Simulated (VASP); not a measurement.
Set up this calculation in VASP 6.6.1, as the native input.

- Task: single point
- Functional: LDA
- Potentials or basis: VASP PAW LDA potentials, release 64 (Ti_sv, S)
- Cutoff: 520 eV
- k mesh: 6 × 6 × 6
- Occupations: gaussian, width 0.1 eV
- Spin: no spin polarisation
- Dipole correction: no
- Further INCAR settings: ALGO = Fast; EDIFF = 1e-06; NBANDS = 60

The structure of TiS2 lies in POSCAR:

```
TiS2
1.0
    0.0000000000      4.7507145939      4.7507145939
    4.7507145939      0.0000000000      4.7507145939
    4.7507145939      4.7507145939      0.0000000000
Ti S
4 8
Direct
    0.1250000000      0.1250000000      0.6250000000
    0.1250000000      0.6250000000      0.1250000000
    0.6250000000      0.1250000000      0.1250000000
    0.1250000000      0.1250000000      0.1250000000
    0.3760901528      0.3760901528      0.3760901528
    0.3782704584      0.8739098472      0.8739098472
    0.8739098472      0.8739098472      0.3782704584
    0.8739098472      0.3782704584      0.8739098472
    0.8739098472      0.8739098472      0.8739098472
    0.8717295416      0.3760901528      0.3760901528
    0.3760901528      0.8717295416      0.3760901528
    0.3760901528      0.3760901528      0.8717295416
```

Measurements of this composition are mostly on another form, of space group No. 164.

The cell isn't the ideal one: relaxed again under DFT LDA, scalar-relativistic, plane waves, PAW.

One way to write it, as run:

INCAR

```
SYSTEM = TiS2
ALGO = Fast
EDIFF = 1E-6
ENCUT = 520
GGA = CA
ISIF = 2
ISMEAR = 0
LASPH = .TRUE.
LCHARG = .TRUE.
LELF = .TRUE.
LREAL = .FALSE.
LVHAR = .TRUE.
LWAVE = .FALSE.
NBANDS = 60
NELM = 100
PREC = Accurate
SIGMA = 0.1
```

KPOINTS

```
k-points
0
G
  6 6 6
  0 0 0
```

Potentials or basis: VASP PAW LDA potentials, release 64 (Ti_sv, S).

Run with:

```console
$ cat potpaw_LDA.64/Ti_sv/POTCAR potpaw_LDA.64/S/POTCAR > POTCAR
$ mpirun -np 1 vasp_std > vasp.out
```

It gave:

```
Pressure               : 0.0 GPa
Largest force          : 0.015 eV/Å
Band gap on the k mesh : 0.10 eV, indirect (least direct gap 0.19 eV)
```

It took 14 min on 1 thread of Intel(R) Xeon(R) Platinum 8375C CPU @ 2.90GHz (Ice Lake), with other jobs on the host, peak memory 0.34 GiB.
